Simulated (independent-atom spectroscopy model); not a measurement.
Simulated without chemical shifts from Dirac-Slater cross sections, dipole angular factors and TPP-2M paths; analyser transmission is flat. The TPP-2M gap parameter is set to 0, which shortens the paths if the solid is an insulator. Listed are full shells bound by more than 14 eV, with kinetic energy above 150 eV and area above 1 % of the strongest (a doublet is listed only if both partners pass the cuts on binding and kinetic energy, and then whole if its stronger partner passes 1 %); Auger lines and the 2s levels of N, O and F are left out, and shallow levels are bands in real solids. Conditions: photon energy 1486.7 eV, 54.7° between source and analyser; density 17.221 g/cm³.

Task: Which composition gives this spectrum?

| binding energy (eV) | relative intensity |
| --- | --- |
| 51.7 | 10.6 |
| 65.3 | 4.5 |
| 71.2 | 86.9 |
| 72.6 | 1.8 |
| 74.5 | 68.2 |
| 101.7 | 4.6 |
| 117.8 | 2.5 |
| 314.6 | 100.0 |
| 331.6 | 68.0 |
| 519.4 | 44.6 |
| 609.1 | 15.4 |
| 725.4 | 12.6 |

In this model the signal per atom, relative to the largest, is 1.00 for the peak at 314.6, 0.0747 for the peak at 117.8.

A. Al₃Pt₅
B. Al₂Pt
C. AlPt
D. AlPt₃

Result: D. Assignments: 51.7 Pt 5p3/2, 65.3 Pt 5p1/2, 71.2 Pt 4f7/2, 72.6 Al 2p, 74.5 Pt 4f5/2, 101.7 Pt 5s, 117.8 Al 2s, 314.6 Pt 4d5/2, 331.6 Pt 4d3/2, 519.4 Pt 4p3/2, 609.1 Pt 4p1/2, 725.4 Pt 4s. Intensity over signal per atom gives Pt 100.0/1.00 ≈ 100, Al 2.5/0.0747 ≈ 33, in the ratio 3 : 1.
